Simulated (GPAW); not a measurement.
Crystal: MoPt.

```
CELL_PARAMETERS angstrom
2.82147 0.00000 0.00000
-1.41074 2.44347 0.00000
0.00000 0.00000 4.52709
ATOMIC_POSITIONS crystal
Pt 0.33333 0.66667 0.50000
Mo 0.66667 0.33333 0.00000
```

The cell comes from a database or a generator and needn't be the stable form of this composition.

```yaml
Program: GPAW 26.7.0
Task: relaxation of cell and atoms
Functional: PBEsol
Dispersion: D3
Potentials_or_basis: PAW data sets generated in the run's folder for this functional
Cutoff: 600 eV
Basis: pw
k_mesh: 8 × 8 × 4
Occupations: fermi-dirac, width 0.05 eV
Spin: no spin polarisation
```

At the start: pressure -17.0 GPa; volume 15.61 Å³/atom.

Task: Where does the relaxation end?

Result: Over 6 steps the energy falls by 61.5 meV/atom and the volume is 14.61 Å³/atom (-6.4 %); space group P-6m2 (No. 187, to 0.05 Å).

Step by step:
| step | energy change (eV) | largest force (eV/Å) | pressure (GPa) | volume (Å³) |
| --- | --- | --- | --- | --- |
| 1 | 0.0000 | 0.0000 | -17.00 | 31.21 |
| 2 | -0.0899 | 0.0000 | -8.47 | 30.12 |
| 3 | -0.1185 | 0.0000 | 1.25 | 29.11 |
| 4 | -0.1202 | 0.0000 | 0.44 | 29.18 |
| 5 | -0.1228 | 0.0000 | -0.29 | 29.24 |
| 6 | -0.1229 | 0.0000 | -0.07 | 29.22 |

Final structure:
```
Pt Mo
1.0
     2.73996    0.00000    0.00000
    -1.36998    2.37287    0.00000
     0.00000    0.00000    4.49484
Pt Mo
1 1
Direct
  0.33333 0.66667 0.50000
  0.66667 0.33333 0.00000
```

Caveat: the real-space grid changes only in steps as the cell moves; pairwise dispersion overbinds metals, which lowers pressure and volume.

The PBEsol+D3 cell relaxation behind this (2 atoms in its input) took 99 s of wall time on one thread of Arm Neoverse V1. The host was shared with other jobs, which can slow a run.
